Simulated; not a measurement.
## ScIr under pressure: fit and missing row

ScIr, Pm-3m, a = 3.212 Å. The structure is a COD entry; whether it is the stable form wasn't checked. The program: r2SCAN, PAW, 500 eV, Γ-centred 14×14×14 mesh on 2 atoms, Gaussian smearing 0.10 eV; no spin polarisation. Cell and atoms are relaxed at each pressure, and no other structure is tried, so the rows at high pressure may lie past a change of phase.

| V (Å³/atom) | P (GPa) |
| --- | --- |
| 13.382 | 59.96 |
| 14.594 | 30.00 |
| 15.429 | 15.00 |
| 15.909 | 8.00 |
| 16.310 | 2.93 |
| 16.569 | -0.01 |
| ? | -3.07 |

**Question.** Take V0 = 16.569 Å³/atom, count pressures from its P0 = -0.01 GPa, fit the third-order Birch–Murnaghan form to the other rows, and predict the missing volume.

**Answer.** With the Eulerian strain f = ½[(V0/V)^(2/3) − 1] and y = (P − P0)/[3f(1 + 2f)^(5/2)], the form is the line y = B0 + 1.5 B0 (B0′ − 4) f. Rows (f, y): 0.07653, 183.0; 0.04415, 183.4; 0.02434, 182.5; 0.01373, 181.7; 0.00528, 180.8. Means f = 0.03281, y = 182.28; Σ(Δf)² = 0.003234, ΣΔfΔy = 0.09413; the slope is their ratio. y = 181.3 + 29.11 f GPa, so B0 = 181.3 GPa and B0′ = 4 + 2 × (29.11)/(3 × 181.3) = 4.11. P = -3.07 GPa is met at f = -0.00580 (y = 181.13), so V = V0 (1 + 2f)^(−3/2) = 16.861 Å³/atom. The run gave 16.864 Å³/atom, so the fit is 0.003 Å³/atom too low, within the rms miss on the fitted rows (0.004 Å³/atom).

Spin–orbit coupling is left out, which can shift energies with elements as heavy as these.

Cost: 7 of the runs behind this (inputs of 2 atoms) took 13 to 22 s of wall time each (median 13 s), on one thread of Intel Xeon 6975P-C (Granite Rapids), where recorded. Of these: r2SCAN cell relaxation, 22 s. Launch command of the longest: `dft run input.yaml --threads 1 --pin off --max-ram 2560MiB --backend cpu --events-out ev --progress --plain --runs-dir out`. Some hosts were shared with other jobs. The program was a development build.
